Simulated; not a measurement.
Task: a projected density of states of Ni₃Sn, space group Pm-3m, with the program through its Python package. Give the script and its output. Settings: PBEsol, PAW, cutoff 476 eV, 7×7×7 k-points, Fermi-Dirac smearing of 0.01 eV, collinear spin.

```
Ni Sn
1.0
     3.73490    0.00000    0.00000
     0.00000    3.73490    0.00000
     0.00000    0.00000    3.73490
Ni Sn
3 1
Direct
  0.00000 0.50000 0.50000
  0.50000 0.00000 0.50000
  0.50000 0.50000 0.00000
  0.00000 0.00000 0.00000
```

`run_pdos.py`
```python
import logging
import sys

import dft as az
import numpy as np

logging.basicConfig(stream=sys.stdout, format="[%(levelname)s] %(message)s")
log = logging.getLogger("ni3sn")
log.setLevel(logging.INFO)

XC = "pbesol"
K_LENGTH = 27
FILLING = "fermi_dirac"
SIGMA = 0.01
MAX_ITERATIONS = 80
EXTRA_BANDS = 14


def main() -> None:
    crystal = (
        az.Lattice.of((3.7349, 0.0, 0.0), (0.0, 3.7349, 0.0), (0.0, 0.0, 3.7349))
        .atom("Ni", (0.0, 0.5, 0.5))
        .atom("Ni", (0.5, 0.0, 0.5))
        .atom("Ni", (0.5, 0.5, 0.0))
        .atom("Sn", (0.0, 0.0, 0.0))
        .moments(Ni=1.5)
    )

    base = (
        crystal.calculation()
        .functional(XC)
        .basis(35 * az.Ry, density_ratio=8)
        .accuracy("low")
        .kpoints(length=K_LENGTH)
        .occupations(FILLING, width=SIGMA)
        .spin("collinear")
        .mixing("anderson")
        .eigensolver("davidson", mixed_precision=False)
        .scf(max_iterations=MAX_ITERATIONS)
        .scf(extra_bands=EXTRA_BANDS)
        .density_of_states(projected=True, method="smearing", broadening_width=0.15, energy_step=0.1)
    )
    def show(event):
        row = event["data"]
        if event["event"] == "scf_iter" and row.get("harris_foulkes_ev") is not None:
            log.info(f"  iteration {row['iter']:3d}  Harris-Foulkes {row['harris_foulkes_ev']:.5f} eV  residual {row['dr2_ev']:.2e}")


    outcome = base.session().plan().execute(on_event=show)
    data = outcome.report

    dos = outcome.density_of_states()
    energy = np.asarray(dos.energies_ev) - dos.fermi_ev
    curves = {}
    for site in outcome.projected_density_of_states().sites:
        for shell in site.shells:
            weight = sum(np.sum(curve.g_bin_mean_per_ev, axis=0) for curve in shell.curves)
            name = f"{site.species} {shell.label}"
            curves[name] = curves.get(name, 0) + weight

    log.info("E-EF   " + " ".join(f"{name:>8s}" for name in curves))
    for e in np.arange(-10, 4 + 0.1, 0.5):
        log.info(f"{e:5.1f}  " + " ".join(f"{np.interp(e, energy, g):8.3f}" for g in curves.values()))


if __name__ == "__main__":
    main()
```

Output of `python run_pdos.py`:
```text
[INFO]   iteration   1  Harris-Foulkes -23362.35556 eV  residual 9.60e-01
[INFO]   iteration   2  Harris-Foulkes -23362.73669 eV  residual 8.90e-01
[INFO]   iteration   3  Harris-Foulkes -23364.53094 eV  residual 8.06e-01
[INFO]   iteration   4  Harris-Foulkes -23365.63676 eV  residual 3.67e-01
[INFO]   iteration   5  Harris-Foulkes -23365.50465 eV  residual 3.24e-02
[INFO]   iteration   6  Harris-Foulkes -23365.40712 eV  residual 1.31e-01
[INFO]   iteration   7  Harris-Foulkes -23365.51323 eV  residual 7.02e-03
[INFO]   iteration   8  Harris-Foulkes -23365.51833 eV  residual 3.62e-03
[INFO]   iteration   9  Harris-Foulkes -23365.51863 eV  residual 8.59e-03
[INFO]   iteration  10  Harris-Foulkes -23365.51772 eV  residual 2.75e-03
[INFO]   iteration  11  Harris-Foulkes -23365.51794 eV  residual 2.17e-04
[INFO]   iteration  12  Harris-Foulkes -23365.51791 eV  residual 1.04e-05
[INFO]   iteration  13  Harris-Foulkes -23365.51789 eV  residual 1.18e-05
[INFO]   iteration  14  Harris-Foulkes -23365.51791 eV  residual 2.13e-06
[INFO]   iteration  15  Harris-Foulkes -23365.51791 eV  residual 1.07e-06
[INFO]   iteration  16  Harris-Foulkes -23365.51791 eV  residual 9.23e-09
[INFO]   iteration  17  Harris-Foulkes -23365.51791 eV  residual 9.18e-08
[INFO]   iteration  18  Harris-Foulkes -23365.51791 eV  residual 4.52e-08
[INFO]   iteration  19  Harris-Foulkes -23365.51791 eV  residual 3.49e-08
[INFO]   iteration  20  Harris-Foulkes -23365.51791 eV  residual 4.99e-09
RunWarning: the starting moments were not kept: the SCF closed with an absolute magnetisation of 1.0e-5 μB, where they sum to 4.5 μB in size (3 sites). That is at most 0.1 of that sum. Measured as dr2_m measures the in/out step, that magnetisation stands [...]
[INFO] E-EF      Ni 3S    Ni 4S    Ni 3P    Ni 3D    Sn 5S    Sn 5P    Sn 4D
[INFO] -10.0     0.003    0.269    0.002    0.014    0.288    0.053    0.000
[INFO]  -9.5     0.002    0.263    0.004    0.023    0.409    0.066    0.001
[INFO]  -9.0     0.001    0.108    0.002    0.019    0.242    0.036    0.001
[INFO]  -8.5     0.001    0.097    0.003    0.035    0.319    0.053    0.000
[INFO]  -8.0     0.000    0.052    0.003    0.090    0.527    0.054    0.000
[INFO]  -7.5     0.000    0.002    0.000    0.062    0.133    0.009    0.000
[INFO]  -7.0     0.000    0.005    0.000    0.001    0.001    0.006    0.000
[INFO]  -6.5     0.005    0.255    0.003    0.053    0.033    0.315    0.001
[INFO]  -6.0     0.004    0.264    0.004    0.090    0.035    0.380    0.001
[INFO]  -5.5     0.002    0.156    0.003    0.113    0.026    0.302    0.001
[INFO]  -5.0     0.004    0.322    0.006    0.315    0.138    0.540    0.003
[INFO]  -4.5     0.002    0.288    0.008    0.529    0.041    0.776    0.003
[INFO]  -4.0     0.001    0.119    0.003    0.402    0.054    0.234    0.001
[INFO]  -3.5     0.001    0.231    0.007    1.584    0.051    0.751    0.005
[INFO]  -3.0     0.000    0.598    0.010    5.221    0.004    0.893    0.008
[INFO]  -2.5     0.000    0.269    0.003    6.415    0.005    0.194    0.010
[INFO]  -2.0     0.000    0.140    0.003    7.013    0.007    0.135    0.004
[INFO]  -1.5     0.000    0.070    0.003    5.145    0.018    0.193    0.004
[INFO]  -1.0     0.000    0.164    0.002   16.033    0.012    0.105    0.014
[INFO]  -0.5     0.001    0.249    0.003    8.904    0.205    0.221    0.006
[INFO]   0.0     0.000    0.026    0.001    2.559    0.055    0.066    0.001
[INFO]   0.5     0.000    0.094    0.004    1.818    0.002    0.530    0.001
[INFO]   1.0     0.001    0.133    0.003    0.949    0.071    0.438    0.001
[INFO]   1.5     0.000    0.035    0.001    0.246    0.058    0.150    0.000
[INFO]   2.0     0.001    0.220    0.003    0.656    0.130    0.694    0.001
[INFO]   2.5     0.000    0.046    0.001    0.146    0.064    0.149    0.000
[INFO]   3.0     0.000    0.204    0.001    0.262    0.136    0.323    0.001
[INFO]   3.5     0.001    0.349    0.001    0.257    0.052    0.409    0.001
[INFO]   4.0     0.001    0.272    0.000    0.092    0.007    0.067    0.001
```
(Warnings from the package without file and line, shortened.)

Notes:
- The settings weren't tested for convergence.
- The SCF didn't keep the moments it started from (some shrank, vanished or turned); what is printed is the state reached.
- The mesh is modest for a metal, so energies can be off by several to tens of meV an atom and pressures by half a GPa or more; differences at equal mesh fare better.
- The structure is a deposited one; some such entries were measured under pressure or heat, so a shift against it needn't be the functional's error alone.
- Curves are summed over the cell's atoms. Only shells that the potentials hold have channels, so projections don't add up to the total, least of all where a shell is missing (p of most metals); heights and places of peaks move with the mesh.
- The density of states is complete only as far up as bands were computed.
- Timing: 22 s on 1 thread of Arm Neoverse V1, on a shared host, peak memory 0.53 GiB.

(Lines on the test bed's own set-up are left out of the output.)
